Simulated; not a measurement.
# Structures of ZrNbP: which is lowest?

Plane-wave DFT with scalar-relativistic PAW potentials, cutoff 420 eV, Γ-centred meshes chosen by cell and gap, Gaussian smearing with energies taken to zero width. Every cell was relaxed (cell and atoms) in a run of its own, within the symmetry of its start. Functional: PBE.

Relaxed structures (starts from databases or built by putting these elements on another compound's sites):
A. P6_3/mmc, 6 atoms in the computed cell, a = 4.654 Å, c = 5.444 Å; sites (symmetry × multiplicity) Zr -6m2 × 2, Nb -3m. × 2, P -6m2 × 2; start: built
B. Pnma, 12 atoms in the computed cell, a = 6.906 Å, b = 3.575 Å, c = 8.330 Å; sites (symmetry × multiplicity) Zr .m. × 4, Nb .m. × 4, P .m. × 4; start: database

Question: Rank them by energy. Could pressure change the order?

Answer:
| structure | group | E − E(lowest) (meV/atom) | V (Å³/atom) | gap on mesh (eV) |
| --- | --- | --- | --- | --- |
| B | Pnma | 0.0 | 17.14 | 0.00 |
| A | P6_3/mmc | 532 | 17.02 | 0.00 |

B is lowest, 532 meV/atom under A. The two lowest differ in volume by under 3 %, too little for a first-order estimate of what pressure does to that pair (other pairs aren't weighed here); with rigid cells even 3 % in favour of the higher one would need about 166 GPa. Other structures may lie lower than all of these, and vibrations aren't counted.

Of two timed runs behind this (PBE cell relaxation; inputs of 6 to 12 atoms), the shorter took 84 s of wall time and the longer 10 min, on one thread of Arm Neoverse V1 or Arm Neoverse V2. Launch command: `dft run input.yaml --threads 1 --pin off --max-ram 2560MiB --backend cpu --events-out ev --progress --plain --runs-dir out`. The hosts were shared, so the times are rough. The program was a development build.
